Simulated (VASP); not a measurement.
# W7S16 (a cell with a defect) in VASP: settings compared, part 3 of 3

VASP 6.6.1.

## Step 6: Single point, PBEsol, collinear spin, ferromagnetic start

INCAR

```
SYSTEM = W7S16
PREC = Accurate
ENCUT = 350
EDIFF = 1E-5
ISMEAR = 0
SIGMA = 0.03
LREAL = Auto
LASPH = .True.
NELM = 120
ALGO = Normal
ISIF = 2
LWAVE = .False.
LCHARG = .False.
ISPIN = 2
MAGMOM = 0 0 0 0 0 0 0 0 0 0 0 0.17 0.17 0.17 0 0 0 0 0 0.17 0.17 0.17 0
LORBIT = 11
NUPDOWN = 1
LMAXMIX = 4
GGA = PS
NELECT = 195.0
ISYM = 0
KPAR = 4
```

KPOINTS

```
Automatic mesh
0
Gamma
  3 3 2
  0 0 0
```

POSCAR

```
W7S16                                   
1.0
    6.3064000000      0.0000000000      0.0000000000
   -3.1532000000      5.4615026064      0.0000000000
    0.0000000000      0.0000000000     12.3230000000
  W               S             
     7    16
Direct
     0.1731799901239689    0.8398153931257489    0.2500927591177864
     0.6621665883368379    0.3272707512924798    0.2503514058593226
     0.6648244983872493    0.8416976494959770    0.2503011634381215
     0.3336067156967001    0.1666896493129609    0.7502292529595189
     0.3339497307145542    0.6669858797493039    0.7503092597690736
     0.8336149219517817    0.1669392224738526    0.7501897615228880
     0.8338380232144118    0.6670201923807618    0.7502004617977980
     0.1671512871049164    0.3336135013779136    0.6230051222502244
     0.1673998564655073    0.8334777669938505    0.6227876950232945
     0.6668592102903458    0.3336386058309279    0.6228221271868831
     0.6670838632974315    0.8336460201829566    0.6228568520556146
     0.3305619991379344    0.1719580574651689    0.1267600162115715
     0.3357200488087106    0.6737944439509537    0.1238834372278417
     0.8351520311070930    0.1719967045077122    0.1253790879752397
     0.8321317964540980    0.6685345831744001    0.1263692461313390
     0.1669537568107600    0.3334483076608042    0.8774533042252474
     0.1673074258764251    0.8336035171708088    0.8777317580323992
     0.6667068159474757    0.3331883210867485    0.8776775456538439
     0.6673256097938660    0.8338210874631661    0.8776579536331228
     0.3319324754473363    0.1671576213417209    0.3759741754239276
     0.3296685492539548    0.6616128771046001    0.3717199805232986
     0.8312525938270535    0.1678865043543672    0.3767274772078608
     0.8327242119515781    0.6682933425028215    0.3741131567737755
```

Potentials or basis: VASP PAW PBE potentials, release 64 (W_sv, S).

The run is started by

```console
> cat potpaw_PBE.64/W_sv/POTCAR potpaw_PBE.64/S/POTCAR > POTCAR
> mpirun -np 4 vasp_std > vasp.out
```

OUTCAR:

```text
SYSTEM = W7S16
   PREC = Accurate
   ENCUT = 350
   EDIFF = 1E-5
   ISMEAR = 0
   LREAL = Auto
   LASPH = .True.
   NELM = 120
   ISIF = 2
   ISPIN = 2
   LORBIT = 11
   NUPDOWN = 1
   GGA = PS
   NELECT = 195.0
   ISYM = 0

 ion  position               nearest neighbor table
   1  0.173  0.840  0.250-  21 2.36  20 2.37  12 2.37  13 2.37  23 2.41  15 2.41   2 3.08   3 3.09
                             3 3.21   2 3.23
   2  0.662  0.327  0.250-  14 2.36  12 2.37  22 2.38  20 2.38  23 2.41  15 2.41   3 3.07   1 3.08
                             1 3.23   3 3.24
   3  0.665  0.842  0.250-  21 2.37  22 2.37  14 2.37  13 2.38  15 2.41  23 2.41   2 3.07   1 3.09
                             1 3.21   2 3.24
   4  0.334  0.167  0.750-   8 2.40  16 2.40  18 2.40  10 2.40  17 2.40   9 2.40   7 3.15   5 3.15
                             6 3.15   6 3.15   5 3.15   7 3.15
   5  0.334  0.667  0.750-  16 2.40   8 2.40  11 2.40  19 2.40   9 2.40  17 2.40   6 3.15   7 3.15
                             4 3.15   4 3.15   7 3.15   6 3.15
   6  0.834  0.167  0.750-  16 2.40   8 2.40  11 2.40  19 2.40  18 2.40  10 2.40   5 3.15   4 3.15
                             7 3.15   7 3.15   4 3.15   5 3.15
   7  0.834  0.667  0.750-  11 2.40  10 2.40  19 2.40   9 2.40  17 2.41  18 2.41   4 3.15   5 3.15
                             6 3.15   6 3.15   5 3.15   4 3.15
   8  0.167  0.334  0.623-   4 2.40   6 2.40   5 2.40
   9  0.167  0.833  0.623-   5 2.40   4 2.40   7 2.40
  10  0.667  0.334  0.623-   4 2.40   7 2.40   6 2.40
  11  0.667  0.834  0.623-   6 2.40   5 2.40   7 2.40
  12  0.331  0.172  0.127-   1 2.37   2 2.37
  13  0.336  0.674  0.124-   1 2.37   3 2.38
  14  0.835  0.172  0.125-   2 2.36   3 2.37
  15  0.832  0.669  0.126-   3 2.41   1 2.41   2 2.41
  16  0.167  0.333  0.877-   5 2.40   4 2.40   6 2.40
  17  0.167  0.834  0.878-   4 2.40   5 2.40   7 2.41
  18  0.667  0.333  0.878-   4 2.40   6 2.40   7 2.41
  19  0.667  0.834  0.878-   6 2.40   5 2.40   7 2.40
  20  0.332  0.167  0.376-   1 2.37   2 2.38
  21  0.330  0.662  0.372-   1 2.36   3 2.37
  22  0.831  0.168  0.377-   3 2.37   2 2.38
  23  0.833  0.668  0.374-   1 2.41   2 2.41   3 2.41

IMPORTANT INFORMATION: All symmetrisations will be switched off!
NOSYMM: (Re-)initialisation of all symmetry stuff for point group C_1.

----------------------------------------------------------------------------------------

                                     Primitive cell

  volume of cell :     424.4339

  direct lattice vectors                    reciprocal lattice vectors
     6.306400000  0.000000000  0.000000000     0.158569073  0.091549897  0.000000000
    -3.153200000  5.461502606  0.000000000     0.000000000  0.183099794  0.000000000
     0.000000000  0.000000000 12.323000000     0.000000000  0.000000000  0.081149071

  length of vectors
     6.306400000  6.306400000 12.323000000     0.183099794  0.183099794  0.081149071

  position of ions in fractional coordinates (direct lattice)
     0.173179990  0.839815393  0.250092759
     0.662166588  0.327270751  0.250351406
     0.664824498  0.841697649  0.250301163
     0.333606716  0.166689649  0.750229253
     0.333949731  0.666985880  0.750309260
     0.833614922  0.166939222  0.750189762
[... 15 lines left out ...]
     0.831252594  0.167886504  0.376727477
     0.832724212  0.668293343  0.374113157

  ion indices of the primitive-cell ions
   primitive index   ion index
                 1           1
                 2           2
                 3           3
                 4           4
                 5           5
                 6           6
[... 15 lines left out ...]
                22          22
                23          23
[... 73 lines left out ...]
   EFERMI_NEDOS =   21; number of points for ismear=-14 and -15
   IALGO  =     38    algorithm
   IMIX   =      4    mixing-type and parameters
     AMIX     =   0.40;   BMIX     =  1.00
     AMIX_MAG =   1.60;   BMIX_MAG =  1.00
  volume/ion in A,a.u.               =      18.45       124.53
  Fermi-wavevector in a.u.,A,eV,Ry     =   1.263232  2.387162 21.711554  1.595754
  Thomas-Fermi vector in A             =   2.396599
   LORBIT       =     11    0 simple, 1 ext, 2 COOP (PROOUT), +10 PAW based schemes
   GGA     = PS    functional components
   LHFCALC =     F    Hartree Fock is set to
   AEXX    =    0.0000 exact exchange contribution
   IVDW    =     0    specifies the selected vdW correction
   LEPSILON=     F    determine dielectric tensor
   LRPA    =     F    only Hartree local field effects (RPA)
 spin polarized calculation
 Gauss-broadening in eV      SIGMA  =   0.03
  energy-cutoff  :      350.00
  volume of cell :      424.43
 maximum number of plane-waves:      6374
 NGX is ok and might be reduce to    40
   NGX = 19   NGY = 19   NGZ = 37

 number of electron     195.0000026 magnetization       1.0000698

 Free energy of the ion-electron system (eV)
  ---------------------------------------------------
  ext. energy  EPLUGINS =         0.00000000
  ---------------------------------------------------
  free energy    TOTEN  =      -175.07398562 eV

  energy without entropy =     -175.06650451  energy(sigma->0) =     -175.07024506

 E-fermi :   7.0267     XC(G=0): -10.8887

 val. band max:        7.0208253084   @ k =   0.3333  -0.0000   0.5000
 cond. band min:       7.0420805587   @ k =   0.3333   0.3333   0.5000
 fundamental gap:      0.0212552503
 Fermi energy:         7.0965717515

 spin component 1

 k-point     1 :       0.0000    0.0000    0.0000
  band No.  band energies     occupation
      1     -68.1813      1.00000
      2     -68.1633      1.00000
      3     -68.1630      1.00000
      4     -68.1579      1.00000
      5     -67.5639      1.00000
      6     -67.5489      1.00000
[... 1109 lines left out ...]
    108       8.6429      0.00000
    109       8.6809      0.00000
 Fermi energy:         7.0266862893

 spin component 2

 k-point     1 :       0.0000    0.0000    0.0000
  band No.  band energies     occupation
      1     -68.1808      1.00000
      2     -68.1628      1.00000
      3     -68.1624      1.00000
      4     -68.1576      1.00000
      5     -67.5450      1.00000
      6     -67.5306      1.00000
[... 1109 lines left out ...]
    108       8.6482      0.00000
    109       8.6930      0.00000
 [bands above 109 left out]

------------------------ aborting loop because EDIFF is reached ----------------------------------------

  FORCE on cell =-STRESS in cart. coord.  units (eV):
  Direction    XX          YY          ZZ          XY          YZ          ZX
  --------------------------------------------------------------------------------------
  -------------------------------------------------------------------------------------
  Total        9.8200809     10.1425931     12.4572229     -0.0052965     -0.4952586      0.0132004
  in kB       37.0693987     38.2868359     47.0242319     -0.0199935     -1.8695304      0.0498295
  external PRESSURE =      40.7934888 kB  Pullay stress =       0.0000000 kB

 VOLUME and BASIS-vectors are now :
 -----------------------------------------------------------------------------
  energy-cutoff  :      350.00
  volume of cell :      424.43
      direct lattice vectors                 reciprocal lattice vectors
     6.306400000  0.000000000  0.000000000     0.158569073  0.091549897  0.000000000
    -3.153200000  5.461502606  0.000000000     0.000000000  0.183099794  0.000000000
     0.000000000  0.000000000 12.323000000     0.000000000  0.000000000  0.081149071

 POSITION                                       TOTAL-FORCE (eV/Angst)
 -----------------------------------------------------------------------------------
     -1.55596      4.58665      3.08189         0.274154      0.090159      0.023272
      3.14394      1.78739      3.08508        -0.053112     -0.204362     -0.079434
      1.53861      4.59693      3.08446        -0.294425      0.025656      0.026225
      1.57825      0.91038      9.24508        -0.017364      0.022586     -0.001614
      0.00288      3.64275      9.24606        -0.011488     -0.027602     -0.000897
      4.73072      0.91174      9.24459         0.023830      0.017731      0.003110
[... 15 lines left out ...]
      4.71283      0.91691      4.64241         0.134162      0.022492      0.031556
      3.14423      3.64989      4.61020        -0.017411     -0.007607      0.015773
 -----------------------------------------------------------------------------------
    total drift:                                0.001726     -0.004673     -0.004884

  FREE ENERGIE OF THE ION-ELECTRON SYSTEM (eV)
  ---------------------------------------------------
  free  energy   TOTEN  =      -175.0739856153 eV

  energy  without entropy=     -175.0665045065  energy(sigma->0) =     -175.07024506

 total charge

# of ion       s       p       d       tot
------------------------------------------
    1        2.344   6.349   3.395  12.089
    2        2.343   6.347   3.394  12.084
    3        2.343   6.347   3.393  12.084
    4        2.326   6.338   3.435  12.099
    5        2.326   6.338   3.435  12.099
    6        2.326   6.338   3.435  12.099
[... 15 lines left out ...]
   22        1.362   2.316   0.000   3.678
   23        1.353   2.354   0.000   3.706
--------------------------------------------------
tot         38.076  81.760  23.922 143.757

 magnetization (x)

# of ion       s       p       d       tot
------------------------------------------
    1        0.000   0.001   0.042   0.044
    2        0.000   0.002   0.037   0.039
    3        0.000   0.002   0.037   0.038
    4        0.000   0.000   0.001   0.001
    5        0.000   0.000   0.001   0.001
    6        0.000   0.000   0.001   0.001
[... 15 lines left out ...]
   22        0.003   0.084   0.000   0.087
   23       -0.000   0.006   0.000   0.005
--------------------------------------------------
tot          0.019   0.529   0.120   0.667
```

Wall time 5.9 min (4 MPI ranks of Intel Xeon Platinum 8488C (Sapphire Rapids), shared host); peak memory 0.67 GiB.

Results:

```yaml
Free_energy: -175.0740 eV
Largest_force: 0.297 eV/Å
Net_moment: 1.00 μB per cell
Site_moments: W +0.04, +0.00; S +0.00, -0.00, +0.09, +0.01 μB
Valence_electrons_inside_the_program's_atomic_spheres: W 12.09, 12.08, 12.10; S 3.70, 3.68, 3.71
```

Forces in eV/Å, atoms in the order of the input:
```
W    0.274  0.090  0.023
W   -0.053 -0.204 -0.079
W   -0.294  0.026  0.026
W   -0.017  0.023 -0.002
W   -0.011 -0.028 -0.001
W    0.024  0.018  0.003
W    0.011 -0.015  0.022
S   -0.005  0.003  0.007
S   -0.003  0.003  0.003
S    0.008 -0.012  0.006
S   -0.010  0.004 -0.011
S   -0.132  0.142 -0.119
S    0.005 -0.043 -0.113
S    0.155  0.120 -0.048
S    0.014 -0.019 -0.007
S    0.001  0.004 -0.004
S   -0.004  0.000 -0.012
S    0.003  0.016 -0.011
S   -0.009 -0.001 -0.003
S   -0.070  0.046  0.097
S   -0.002 -0.187  0.175
S    0.134  0.022  0.032
S   -0.017 -0.008  0.016
```

Caveat: the k mesh is coarse (spacing up to 0.38 Å⁻¹), so the values aren't converged; the cell is charged against a uniform background, so pressure and absolute levels hang on convention; the PAW data sets were made with another functional, which shifts forces and pressure a little; the total moment is fixed, so each spin has its own Fermi level.

## Step 7: The runs side by side

| task | level | potentials or basis | fixed moment (μB) | cell | k mesh | mesh quality | moment (μB) | largest force (eV/Å) |
| --- | --- | --- | --- | --- | --- | --- | --- | --- |
| relaxation of the atoms | PBEsol | VASP PAW PBE potentials, release 64 (W_sv, S) | 3 | atoms relaxed from: atoms moved at random, drawn with an rms of 0.05 Å | 3 × 3 × 2 | coarse | 3.00 | 0.03 |
| single point | PBEsol | VASP PAW PBE potentials, release 64 (W_sv, S) | - | as given | 3 × 3 × 2 | coarse | 0.78 | 0.33 |
| single point | LDA | VASP PAW LDA potentials, release 64 (W_sv, S) | 3 | as given | 3 × 3 × 2 | coarse | 3.00 | 0.19 |
| single point | PBEsol | VASP PAW PBE potentials, release 64 (W_sv, S) | 3 | as given | 4 × 4 × 2 | not flagged | 3.00 | 0.12 |
| single point | PBEsol | VASP PAW PBE potentials, release 64 (W_sv, S) | 1 | as given | 3 × 3 × 2 | coarse | 1.00 | 0.30 |

Alike in all rows: spin collinear, ferromagnetic start; cutoff (eV) 350; smearing gaussian 0.03 eV.

Caveats: some runs use coarse meshes; the cell is charged against a uniform background, so pressure and absolute levels hang on convention; the PAW data sets were made with another functional, which shifts forces and pressure a little (some runs); the total moment is fixed, so each spin has its own Fermi level (some runs).

Absolute energies hang on the potentials; compare differences alone.
